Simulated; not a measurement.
EuNiGe3:

```
Eu Ge Ni
1.0
    -2.16576    2.16576    4.90648
     2.16576   -2.16576    4.90648
     2.16576    2.16576   -4.90648
Eu Ge Ni
1 3 1
Direct
  0.00163 0.00163 0.00000
  0.58318 0.58318 0.00000
  0.74737 0.24737 0.50000
  0.24737 0.74737 0.50000
  0.34594 0.34594 0.00000
```

The cell is a database's computed one.

| Property | Result |
| --- | --- |
| Program | unnamed code |
| Task | relaxation of cell and atoms |
| Functional | RPBE |
| Potentials or basis | built-in PAW |
| Cutoff | 420 eV (not typed: the program's choice for these potentials) |
| k mesh | 9 × 9 × 9 |
| Occupations | fermi-dirac, width 0.05 eV |
| Spin | collinear spin, ferromagnetic start |
| Starting moments | [7.0, 0.0, 0.0, 0.0, 1.0] μB |

At the start: volume 18.41 Å³/atom.

Question: How do energy, volume and symmetry change on relaxing?

Answer: It ends after 6 steps and the volume is 19.41 Å³/atom (+5.4 %); space group I4mm (No. 107, to 0.05 Å); moment 6.77 μB per cell.

The path:
```tsv
step	energy change (eV)	largest force (eV/Å)	volume (Å³)
1	0.0000	0.1080	92.06
2	-0.0605	0.1587	96.70
3	-0.0636	0.0389	96.98
4	-0.0640	0.0102	97.05
5	-0.0640	0.0016	97.05
6	-0.0657	0.0016	97.05
```

Final structure:
```xyz
5
Lattice="-2.2032 2.2032 4.9983 2.2032 -2.2032 4.9983 2.2032 2.2032 -4.9983" Properties=species:S:1:pos:R:3 pbc="T T T"
Eu    0.0000    0.0000    0.0231
Ge    0.0000    0.0000    5.8227
Ge    0.0000    2.2032    2.4728
Ge    2.2032    0.0000    2.4728
Ni    0.0000    0.0000    3.4589
```

Caveat: the plane-wave basis is chosen anew once the cell has moved, so the energies of steps on either side of that aren't comparable; without U or exact exchange the f levels are misplaced, which can close gaps and shift moments and volumes; the PAW data sets come from PBE, with cores solved anew for the run's functional, which leaves a small shift of forces and pressure.

Cost: the RPBE cell relaxation behind this (5 atoms in its input) took 2.6 min (wall time) on 2 threads of Intel Xeon 6975P-C (Granite Rapids), with a peak memory of 0.81 GiB. Command: `dft run input.yaml --threads 2 --pin off --max-ram 5632MiB --backend cpu --events-out ev --progress --plain --runs-dir out`. The host was shared, so the time is rough. The program was a development build.
